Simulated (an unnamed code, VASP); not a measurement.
# In3Ga13O24 (Ga1.6In0.4O3, monoclinic beta-Ga2O3 type): VASP beside the unnamed code, part 2 of 2

Aim: how closely do two programs agree when they are given the same cell, functional and k mesh? The cell is invented: As first built, before any earlier steps moved the atoms or strained the cell (in the runner's words): 1x2x1 conventional cells of the Ga2O3 type (40 atoms: 24 O, 13 Ga, 3 In); Ga/In share their sites, the best of 600 random draws by like-pair counts in two shells; start lattice of Ga2O3; atoms moved at random by 0.02 A. It may not be a known or stable phase. Of the first pair: The structure shown is the start of the unnamed-code relaxation below; VASP solves that cell, so the two are compared at the walk's first step.

VASP 6.6.1 and the unnamed code.

So far: Starting point; the unnamed code: relaxation, r2SCAN.

**3. VASP: single point, r2SCAN, start cell, pair 1**

Level of this step: r2SCAN; plane waves and PAW (O, Ga_d, In_d); invented cell (VASP).

The same cell, functional, mesh and smearing now go to VASP, with its own data sets.

Lines of VASP's logs that name or quote its potential files are left out.

INCAR

```
SYSTEM = In3Ga13O24
PREC = Accurate
ENCUT = 580
EDIFF = 1E-06
NELM = 120
ISMEAR = -1
SIGMA = 0.01
LREAL = Auto
ALGO = Normal
METAGGA = R2SCAN
LASPH = .TRUE.
NBANDS = 204
LORBIT = 11
LWAVE = .FALSE.
LCHARG = .FALSE.
ISIF = 2
ISYM = 0
GGA_COMPAT = .FALSE.
EFERMI = MIDGAP
LMIXTAU = .TRUE.
KPAR = 4
```

POSCAR

```
In3Ga13O24
1.0
   12.4673800000     -0.0025800000      0.0228000000
   -0.0012800000      6.2325600000      0.0003800000
   -1.4042300000      0.0006500000      5.7286500000
O Ga In
24 13 3
Direct
    0.1589398366      0.0021406625      0.1050117145
    0.3386407373      0.2707372332      0.9040657242
    0.1581701322      0.0056240650      0.5473177073
    0.3233188713      0.2635926688      0.4262135345
    0.5063082281      0.0195809276      0.2568753077
    0.0029874903      0.2502541606      0.7440560671
    0.6847698444      0.2501671219      0.1309369894
    0.8395207865      0.9970200357      0.8904157277
    0.6871410359      0.2486151950      0.5595452176
    0.8317329272      0.9910949900      0.4413535254
    0.9905978948      0.2494148650      0.2502019831
    0.5065299780      0.9849444943      0.7402925362
    0.1537133915      0.4974724859      0.1068674636
    0.3158700971      0.7330435552      0.8876994764
    0.1669758407      0.4890875890      0.5585447003
    0.3125103512      0.7371488673      0.4334345173
    0.5125690921      0.4784620135      0.2757249281
    0.0049671732      0.7476266724      0.7457258953
    0.6647785370      0.7492971511      0.1164250419
    0.8372726158      0.5005137374      0.8896371727
    0.6780286137      0.7486617299      0.5694808473
    0.8329428959      0.5076023142      0.4417124476
    0.9930995500      0.7490980694      0.2515902827
    0.4955168793      0.5272944562      0.7447656679
    0.0848112098      0.9994936110      0.7921738100
    0.4139485777      0.2548117952      0.2125919971
    0.1510884480      0.2511953430      0.3073254133
    0.9093218061      0.9984521723      0.2045836368
    0.6679996943      0.0023127349      0.3218155635
    0.8460630144      0.2486670605      0.6930280729
    0.0882634982      0.4985131162      0.7920187404
    0.1512487754      0.7489850368      0.3016010602
    0.3324997504      0.5043217673      0.6802697605
    0.5964502445      0.7510747302      0.8008022005
    0.9094096172      0.4999413912      0.2023994280
    0.6708501438      0.4973751186      0.3238835702
    0.8449905625      0.7489592115      0.6874655653
    0.3345176146      0.0015912774      0.6851129662
    0.5930013070      0.2614029688      0.8003945497
    0.4169218899      0.7438739131      0.2105577246
```

KPOINTS

```
Points of the shifted mesh
18
Reciprocal
 0.2500000000  0.0000000000  0.0000000000 1
 0.2500000000  0.0000000000  0.3333333333 1
 0.2500000000  0.0000000000  0.6666666667 1
 0.2500000000  0.3333333333  0.0000000000 1
 0.2500000000  0.3333333333  0.3333333333 1
 0.2500000000  0.3333333333  0.6666666667 1
 0.2500000000  0.6666666667  0.0000000000 1
 0.2500000000  0.6666666667  0.3333333333 1
 0.2500000000  0.6666666667  0.6666666667 1
 0.7500000000  0.0000000000  0.0000000000 1
 0.7500000000  0.0000000000  0.3333333333 1
 0.7500000000  0.0000000000  0.6666666667 1
 0.7500000000  0.3333333333  0.0000000000 1
 0.7500000000  0.3333333333  0.3333333333 1
 0.7500000000  0.3333333333  0.6666666667 1
 0.7500000000  0.6666666667  0.0000000000 1
 0.7500000000  0.6666666667  0.3333333333 1
 0.7500000000  0.6666666667  0.6666666667 1
```

Potentials, in the order of the species: O, Ga_d and In_d (PBE family, release 64).

On the command line:

```
$ mpirun -np 4 vasp_std
```

Numbers of over 12 decimals in the logs are rounded to 6 here.

The program printed:

```text
[banner, memory and clock lines left out]
running    4 mpi-ranks, on    1 nodes
[...]
|                                                                             |
|               ----> ADVICE to this user running VASP <----                  |
|                                                                             |
|     You enforced a specific xc type in the INCAR file but a different       |
|     [... a line on the potential file left out ...]
|     I HOPE YOU KNOW WHAT YOU ARE DOING!                                     |
|                                                                             |

 LDA part: xc-table for (None), standard interpolation
 POSCAR, INCAR and KPOINTS ok, starting setup
[...]
entering main loop
       N       E                     dE             d eps       ncg     rms          rms(c)
DAV:   1     0.762796438244E+04    0.76280E+04   -0.14216E+05  7792   0.333E+03
DAV:   2     0.170692562028E+04   -0.59210E+04   -0.55199E+04  7344   0.104E+03
DAV:   3    -0.231065182104E+03   -0.19380E+04   -0.18251E+04  9000   0.391E+02
DAV:   4    -0.524917012583E+03   -0.29385E+03   -0.28649E+03  8728   0.158E+02
[...]
DAV:  26    -0.439467468226E+03    0.10336E-04   -0.26012E-05 11668   0.448E-02    0.553E-03
DAV:  27    -0.439467474588E+03   -0.63616E-05   -0.19866E-05  7856   0.200E-02    0.519E-03
DAV:  28    -0.439467474704E+03   -0.11591E-06   -0.96852E-07  4316   0.575E-03
   1 F= -.43946747E+03 E0= -.43946747E+03  d E =0.000000E+00
```

Hardware: 4 MPI ranks of AMD EPYC 9R45 (Zen 5), shared host.

From OUTCAR (step 3):

```text
  Total        0.6125688      0.8686823      1.6024415     -0.0403719     -0.0125044     -0.1890981
  in kB        2.2038238      3.1252371      5.7650648     -0.1452449     -0.0449868     -0.6803138
  external PRESSURE =       3.6980419 kB  Pullay stress =       0.0000000 kB

 POSITION                                       TOTAL-FORCE (eV/Angst)
 -----------------------------------------------------------------------------------
      1.83410      0.01300      0.60520        -0.021439      0.010574     -0.031008
      2.95210      1.68710      5.18690         0.039437      0.019958      0.044077
      1.20340      0.03500      3.13900        -0.025901      0.017979      0.018088
      3.43210      1.64230      2.44910         0.059241      0.008717     -0.016275
      5.95160      0.12090      1.48310         0.036547      0.027463     -0.004326
     -1.00790      1.56020      4.26260        -0.036581      0.001791      0.018089
      8.35310      1.55750      0.76580        -0.053473      0.001038     -0.033006
      9.21500      6.21240      5.12040         0.020283     -0.001882      0.025327
      7.78080      1.54810      3.22120        -0.025289     -0.000108      0.019288
      9.74850      6.17520      2.54770         0.015824     -0.015845     -0.009614
     11.99850      1.55210      1.45600         0.034535      0.000347     -0.016969
      5.27430      6.13790      4.25280        -0.024718     -0.024176      0.020878
      1.76570      3.10020      0.61590        -0.021742     -0.004395     -0.033121
      2.69060      4.56850      5.09280         0.057327     -0.007090      0.022956
[...]
-----------------------------------------------------------------------------------
    total drift:                               -0.002576     -0.098103     -0.014147

  FREE ENERGIE OF THE ION-ELECTRON SYSTEM (eV)
  ---------------------------------------------------
  free  energy   TOTEN  =      -439.4674747036 eV

  energy  without entropy=     -439.4674747036  energy(sigma->0) =     -439.46747470

[... 3 further parts left out ...]
[key lines of the parts left out:]
E-fermi :   4.9747
```

The run ends at a pressure of 0.37 GPa, with forces up to 0.095 eV/Å.

**4. Differences**

Known differences besides the potentials themselves: VASP keeps PBE cores, the unnamed code makes them for the functional; the cutoff is 500 eV in the unnamed code and 580 eV in VASP (PREC = Accurate, projectors in real space). Total energies have different zeros and are not compared.

Forces on 9 of the 40 atoms, those with the largest forces and the largest differences (eV/Å; atoms numbered as in POSCAR):

```csv
atom,"unnamed code x, y, z","VASP x, y, z"
O2,"0.087, 0.026, 0.090","0.039, 0.020, 0.044"
O4,"0.097, -0.005, -0.053","0.059, 0.009, -0.016"
O7,"-0.111, 0.001, -0.005","-0.053, 0.001, -0.033"
O12,"0.049, -0.085, 0.051","-0.025, -0.024, 0.021"
O14,"0.120, -0.030, -0.008","0.057, -0.007, 0.023"
O17,"0.002, -0.072, -0.047","0.052, -0.023, -0.021"
O19,"-0.067, -0.005, -0.087","-0.028, -0.005, -0.040"
O20,"0.084, 0.001, 0.068","0.025, 0.007, 0.022"
O24,"0.011, 0.063, 0.026","-0.051, 0.020, 0.005"
```

The forces differ by 32 meV/Å r.m.s., which is 99.8 % of the r.m.s. force of 0.032 eV/Å (both taken over all components).

**5. The unnamed code: relaxation, r2SCAN**

This run makes the geometry at which the two programs are then compared. The cell compared in this pair holds 443.84 Å³, against 445.34 Å³ for the pair before.

The structure compared here is the end of the unnamed-code relaxation.

This is the run of step 2 again, met here at its other cell.

**6. VASP: single point, r2SCAN, relaxed cell, pair 2**

The same cell, functional, mesh and smearing now go to VASP, with its own data sets.

INCAR: that of step 3 with these lines changed.

```diff
@@ -2,3 +2,3 @@
 PREC = Accurate
-ENCUT = 580
+ENCUT = 660
 EDIFF = 1E-06
```

POSCAR

```
In3Ga13O24
1.0
   12.4509470000     -0.0055470000      0.0054550000
   -0.0027650000      6.2216030000      0.0009030000
   -1.4103500000      0.0014630000      5.7289960000
O Ga In
24 13 3
Direct
    0.1578300000      0.0025500000      0.1044900000
    0.3397700000      0.2710800000      0.9046800000
    0.1580600000      0.0063200000      0.5483100000
    0.3234600000      0.2635800000      0.4255200000
    0.5064400000      0.0195800000      0.2590400000
    0.0028000000      0.2502400000      0.7438200000
    0.6833400000      0.2501200000      0.1300700000
    0.8405500000      0.9966800000      0.8906600000
    0.6878900000      0.2483400000      0.5597900000
    0.8316000000      0.9902400000      0.4399500000
    0.9903900000      0.2494500000      0.2502600000
    0.5066800000      0.9850900000      0.7417200000
    0.1528400000      0.4974600000      0.1066200000
    0.3175000000      0.7331100000      0.8884800000
    0.1670200000      0.4880200000      0.5600700000
    0.3117500000      0.7371400000      0.4333400000
    0.5128200000      0.4775500000      0.2751900000
    0.0050200000      0.7475200000      0.7454800000
    0.6639500000      0.7491400000      0.1159100000
    0.8383500000      0.5004500000      0.8898900000
    0.6780700000      0.7483600000      0.5704900000
    0.8327200000      0.5083000000      0.4402900000
    0.9932300000      0.7490300000      0.2517000000
    0.4953500000      0.5282500000      0.7427700000
    0.0846200000      0.9996300000      0.7914500000
    0.4139700000      0.2543700000      0.2130600000
    0.1508600000      0.2515600000      0.3077600000
    0.9093500000      0.9981800000      0.2049400000
    0.6680800000      0.0024800000      0.3212100000
    0.8462400000      0.2485100000      0.6937800000
    0.0881700000      0.4983600000      0.7918100000
    0.1510400000      0.7492500000      0.3006800000
    0.3323200000      0.5046300000      0.6809700000
    0.5965100000      0.7516700000      0.8004700000
    0.9093800000      0.5000500000      0.2028300000
    0.6709100000      0.4970100000      0.3234200000
    0.8449600000      0.7488000000      0.6867400000
    0.3344400000      0.0018800000      0.6850400000
    0.5930700000      0.2622600000      0.7981900000
    0.4169600000      0.7432700000      0.2130800000
```

KPOINTS is that of step 3.

On the command line:

```
$ mpirun -np 4 vasp_std
```

The program printed:

```text
[banner, memory and clock lines left out]
running    4 mpi-ranks, on    1 nodes
[...]
[... a notice as in an earlier step ...]

 LDA part: xc-table for (None), standard interpolation
 POSCAR, INCAR and KPOINTS ok, starting setup
[...]
entering main loop
       N       E                     dE             d eps       ncg     rms          rms(c)
DAV:   1     0.813321893178E+04    0.81332E+04   -0.15244E+05  7848   0.359E+03
DAV:   2     0.186953255056E+04   -0.62637E+04   -0.58160E+04  7344   0.113E+03
DAV:   3    -0.188642529607E+03   -0.20582E+04   -0.19371E+04  8896   0.416E+02
DAV:   4    -0.520322003865E+03   -0.33168E+03   -0.32281E+03  8672   0.170E+02
[...]
DAV:  51    -0.439552628933E+03    0.16252E-05   -0.22393E-06  4792   0.136E-02    0.143E-02
DAV:  52    -0.439552630400E+03   -0.14670E-05   -0.13390E-06  4232   0.129E-02    0.143E-02
DAV:  53    -0.439552630190E+03    0.21072E-06   -0.34652E-07  3960   0.235E-03
   1 F= -.43955263E+03 E0= -.43955263E+03  d E =0.000000E+00
```

From OUTCAR (step 6):

```text
  Total        3.5026171      3.9740559      3.4832937     -0.0244602     -0.0053127      0.1692736
  in kB       12.6436745     14.3454645     12.5739213     -0.0882960     -0.0191776      0.6110404
  external PRESSURE =      13.1876868 kB  Pullay stress =       0.0000000 kB

 POSITION                                       TOTAL-FORCE (eV/Angst)
 -----------------------------------------------------------------------------------
      1.81776      0.01514      0.59949         0.054342      0.008048      0.039783
      2.95379      1.68599      5.18501        -0.041768     -0.010223     -0.045390
      1.19467      0.03925      3.14213         0.026698     -0.006374     -0.068266
      3.42652      1.63872      2.43980        -0.043794      0.008400      0.037185
      5.94027      0.11939      1.48682         0.040893     -0.053874      0.015236
     -1.01488      1.55797      4.26158        -0.031235      0.005518     -0.021248
      8.32409      1.55255      0.74912         0.054427     -0.002648     -0.033492
      9.20675      6.19759      5.10807        -0.054293     -0.005693     -0.041367
      7.77470      1.54208      3.21101        -0.046792     -0.001586     -0.025621
      9.73099      6.15691      2.52590        -0.019954      0.004302      0.070601
     11.97765      1.54685      1.43937         0.057304     -0.002562      0.021682
      5.25984      6.12711      4.25296        -0.078103      0.055327     -0.031852
      1.75126      3.09431      0.61211         0.046670     -0.002400      0.032339
      2.69808      4.56066      5.09249        -0.057239      0.026042      0.031632
[...]
-----------------------------------------------------------------------------------
    total drift:                                0.022345     -0.006233      0.015701

  FREE ENERGIE OF THE ION-ELECTRON SYSTEM (eV)
  ---------------------------------------------------
  free  energy   TOTEN  =      -439.5526301896 eV

  energy  without entropy=     -439.5526301896  energy(sigma->0) =     -439.55263019

[... 1 part as in an earlier step ...]

[... 2 further parts left out ...]
[key lines of the parts left out:]
E-fermi :   5.0171
```

The run ends at a pressure of 1.32 GPa, with forces up to 0.10 eV/Å.

**7. Comparison**

What differs besides the data sets and the points named for the pairs above, as far as they apply: the cutoff is 500 eV in the unnamed code and 660 eV in VASP (PREC = Accurate, projectors in real space); the unnamed code's pressure holds a Pulay correction, VASP's none. Total energies have different zeros and are not compared.

The two programs side by side:

```csv
quantity,unnamed code,VASP,difference
pressure (GPa),0.00,1.32,-1.32
gap on the k mesh (eV),2.748,2.742,+0.006
```

Forces on 7 of the 40 atoms, those with the largest forces and the largest differences (eV/Å; atoms numbered as in POSCAR):

```csv
atom,"unnamed code x, y, z","VASP x, y, z"
O3,"0.004, -0.002, -0.002","0.027, -0.006, -0.068"
O10,"-0.002, 0.001, 0.001","-0.020, 0.004, 0.071"
O12,"-0.005, 0.002, 0.000","-0.078, 0.055, -0.032"
O14,"0.003, 0.003, -0.001","-0.057, 0.026, 0.032"
O15,"0.003, 0.001, 0.000","0.032, 0.006, -0.074"
O20,"0.001, 0.002, -0.001","-0.058, 0.006, -0.042"
O24,"0.000, 0.000, -0.002","-0.065, -0.042, -0.027"
```

The forces differ by 32 meV/Å r.m.s., where the r.m.s. force is 0.002 eV/Å in the unnamed code and 0.032 eV/Å in VASP: the atoms lie near their places of rest in the unnamed code, so a percentage would say little (all taken over all components). A gap on the mesh is an upper bound, since the band edges may lie between its points.

**8. Outcome**

- r.m.s. force difference (single point, r2SCAN, start cell, pair 1): 32 meV/Å
- r.m.s. force difference (single point, r2SCAN, relaxed cell, pair 2): 32 meV/Å
- difference in pressure (single point, r2SCAN, relaxed cell, pair 2): -1.3 GPa

What this shows: The r.m.s. force difference is 32 meV/Å (single point, r2SCAN, start cell, pair 1), beyond the 12 meV/Å picked in this series as the mark of a large difference. What causes the difference of the single point, r2SCAN, start cell, pair 1 pair stays open here. By the marks of this series, far apart in the single point, r2SCAN, relaxed cell, pair 2 pair: the r.m.s. force difference, 32 meV/Å and the difference in pressure, -1.3 GPa. What causes the difference of the single point, r2SCAN, relaxed cell, pair 2 pair stays open here. How closely two codes agree says nothing of how well the functional describes the real material.

[Lines on the potential files, build, host, timing and source positions are cut from VASP's logs without a mark.]

[Logs are printed without paths, hosts, clocks, repeated set-up lines and the standing remarks that a program may print on its own settings, such as how far it seeks lower states.]

[Hosts, paths, dates, database ids (printed as entryN), source tags and the programs' standing remarks are cut or masked in the printed files.]

[VASP runs that did not converge can be left out without a line of their own.]
